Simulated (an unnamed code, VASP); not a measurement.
**One calculation of HBr, two programs**

```xyz
4
Lattice="3.0982 -2.7539 0.0000 3.0982 2.7539 0.0000 0.0000 0.0000 5.6840" Properties=species:S:1:pos:R:3 pbc="T T T"
H     3.0982   -2.3408    4.6666
H     3.0982    2.3408    1.8246
Br    3.0982   -1.3770    0.0000
Br    3.0982    1.3770    2.8420
```

Alike in both runs: task single point; functional r2SCAN; k mesh 6 × 6 × 4; occupations gaussian, width 0.02 eV; no spin polarisation.

|  | VASP | unnamed code |
| --- | --- | --- |
| version | VASP 6.6.1 | unnamed code |
| potentials or method | VASP PAW PBE potentials, release 64 (H, Br) | scalar-relativistic, plane waves, PAW |
| plane-wave cutoff (eV) | 520 | 500 |
| valence electrons in the cell | 16 | 16 |

```csv
,VASP,unnamed code,unnamed code less VASP
gap on the k mesh at the Fermi level (eV),5.32,5.32,+0.008
least direct gap on the mesh (eV),5.32,5.32,+0.008
pressure (GPa),1.4,1.4,+0.01
largest component of the traceless stress (GPa),1.30,1.26,-0.041
rms of the force components (eV/Å),0.532,0.515,-0.0170
```

Atom by atom the forces differ by 0.017 eV/Å (rms over components). The functional is the same, so the differences come from potentials, cutoffs and numerics.

Caveats: the PAW data sets were made with another functional, which shifts forces and pressure a little (VASP).

Cost of the runs:

|  | VASP | unnamed code |
| --- | --- | --- |
| wall time | not given | 15 s |
| run on | 1 core | 1 thread |
| processor | Intel Xeon 6975P-C (Granite Rapids) | not recorded |
| launch command | `mpirun -np 1 vasp_std > vasp.out` | `dft run input.yaml --threads 1 --pin off --max-ram 1331MiB --backend cpu --events-out ev --progress --plain --runs-dir out` |

Each time is that of a single run on a shared host, so it is rough. A run may also have computed things that aren't shown. The unnamed code was a development build. These times show the scale of the cost.
